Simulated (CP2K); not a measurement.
**ZrO2: changing the choice of potentials or basis**

```cif
data_structure
_symmetry_space_group_name_H-M 'Pca2_1'
_symmetry_Int_Tables_number 29
_cell_length_a 5.2600
_cell_length_b 5.0680
_cell_length_c 5.0770
_cell_angle_alpha 90.000
_cell_angle_beta 90.000
_cell_angle_gamma 90.000
_cell_volume 135.34
loop_
_atom_site_label
_atom_site_type_symbol
_atom_site_symmetry_multiplicity
_atom_site_Wyckoff_symbol
_atom_site_fract_x
_atom_site_fract_y
_atom_site_fract_z
_atom_site_occupancy
Zr1 Zr 4 a 0.53000 0.73300 0.25000 1
O1 O 4 a 0.72900 0.46300 0.50000 1
O2 O 4 a 0.86100 0.93200 0.39400 1
```

Measurements of this composition are mostly on another form, of space group No. 14.

Kept alike: task band structure; functional PBE; k mesh 4 × 4 × 4; occupations fermi-dirac, width 0.05 eV; no spin polarisation. Program: CP2K. The mesh is that of the run's cell of 12 atoms. No spin-orbit coupling.

| choice of potentials or basis | band gap (eV) | pressure (GPa) |
| --- | --- | --- |
| GTH_POTENTIALS Zr GTH-PBE-q12, O GTH-PBE-q6; DZVP-MOLOPT-SR-GTH basis | 3.793 | 6.09 |
| GTH_POTENTIALS Zr GTH-PBE-q12, O GTH-PBE-q6; TZVP-MOLOPT-SR-GTH, TZVP-MOLOPT-GTH basis | 3.797 | 5.84 |
| POTENTIAL_UZH Zr GTH-PBE-q12, O GTH-PBE-q6; DZVP-MOLOPT-PBE-GTH basis | 3.875 | 8.66 |
| POTENTIAL_UZH Zr GTH-PBE-q12, O GTH-PBE-q6; TZV2P-MOLOPT-PBE-GTH basis | 3.945 | 8.16 |
| POTENTIAL_UZH Zr GTH-PBE-q12, O GTH-PBE-q6; TZVP-MOLOPT-PBE-GTH basis | 3.903 | 8.34 |
| POTENTIAL_UZH Zr GTH-PBE-q12, O GTH-PBE-q6; ccGRB-D basis | 3.894 | 9.80 |

Pressure is positive in compression. Runs of this series that gave no sound value for these columns are left out. Gaps are the smaller of the mesh's and the band path's.

**Question.** What does the choice of potentials or basis change here?

**Answer.** The band gap runs from 3.793 (GTH_POTENTIALS Zr GTH-PBE-q12, O GTH-PBE-q6; DZVP-MOLOPT-SR-GTH basis) to 3.945 eV (POTENTIAL_UZH Zr GTH-PBE-q12, O GTH-PBE-q6; TZV2P-MOLOPT-PBE-GTH basis). The pressure runs from 5.84 (GTH_POTENTIALS Zr GTH-PBE-q12, O GTH-PBE-q6; TZVP-MOLOPT-SR-GTH, TZVP-MOLOPT-GTH basis) to 9.80 GPa (POTENTIAL_UZH Zr GTH-PBE-q12, O GTH-PBE-q6; ccGRB-D basis).

The two potential sets separate cleanly: every POTENTIAL_UZH row has a larger gap and a clearly higher pressure than either GTH_POTENTIALS row. Because the basis family changes along with the potential, the shift can't be assigned to the potential alone. Within the UZH MOLOPT bases, going from DZVP through TZVP to TZV2P widens the gap and lowers the pressure, but ccGRB-D breaks this pattern, with the highest pressure and an intermediate gap.

The gap is the less sensitive quantity, probably because it separates filled O 2p from empty Zr 4d states, whose energies shift partly together. Pressure instead follows how the total energy changes with volume, and so responds directly to short-range repulsion and basis flexibility. Its positive sign in every row means that the cell would tend to expand, in line with PBE's usual underbinding of oxides. All the gaps are small for zirconia, a known wide-gap insulator, as expected from a semilocal functional lacking the derivative discontinuity. The spread alone doesn't show which setup is most accurate.

Time and hardware: 6 timed runs behind this (PBE band structure; inputs of 12 atoms) took 71 s to 6.7 min of wall time each (median 2.8 min), on one thread of Arm Neoverse V1. Launch command: `OMP_NUM_THREADS=1 cp2k.psmp -i zro2_bands.inp -o zro2_bands.out`. The hosts were shared with other jobs, which can slow a run.
